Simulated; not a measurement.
**VPt$_{2}$: enthalpy against pressure**

VPt$_{2}$, Immm, a = 2.707 Å, b = 3.784 Å, c = 8.300 Å. The structure is a COD entry; whether it is the stable form wasn't checked. The program: PBEsol, PAW, 420 eV, Γ-centred 18×18×18 mesh on 3 atoms, Gaussian smearing 0.10 eV; no spin polarisation. Cell and atoms are relaxed at each pressure, and no other structure is tried, so the rows at high pressure may lie past a change of phase. y is the enthalpy over the state at zero pressure; there V0 = 14.174 Å³/atom. The pressures are the targets, met within 0.03 GPa.

```
P (GPa) y (eV/atom)
   -2.0      -0.1776
    0.0       0.0000
    2.0       0.1763
    5.0            ?
   10.0       0.8697
   20.0       1.7131
   40.0       3.3355
```

Fit y = c1 P + c2 P² + c3 P³ to the other rows, say what c1 and c2 mean, and predict the missing value.

Least squares on the rows shown. y = 0.088433 P − 0.00015188 P² + 6.4331×10⁻⁷ P³. Since dH/dP = V, c1 is V0: 0.088433 eV/GPa × 160.2 = 14.167 Å³ against 14.174; c2 = −V0/(2B0) gives B0 = 291 GPa, where a Birch–Murnaghan fit to the volumes of the same runs (not shown) gives 277 GPa: a cubic over this range folds the higher terms into c2. At P = 5.0 the fit asked for gives 0.4384 eV/atom. The run gave 0.4385 eV/atom, so the fit is 0.0001 eV/atom too low, within twice the rms miss on the fitted rows (0.00007 eV/atom).

Spin–orbit coupling is left out, which can shift energies with elements as heavy as these.

Timing: 7 of the runs behind this (inputs of 3 atoms) took 54 s to 7.4 min of wall time each (median 71 s), on one thread of AMD EPYC 9R45 (Zen 5) or Arm Neoverse V1. For example: PBEsol cell relaxation, 7.4 min. Launch command: `dft run input.yaml --threads 1 --pin off --max-ram 2560MiB --backend cpu --events-out ev --progress --plain --runs-dir out`. The hosts were shared, and the program was a development build.
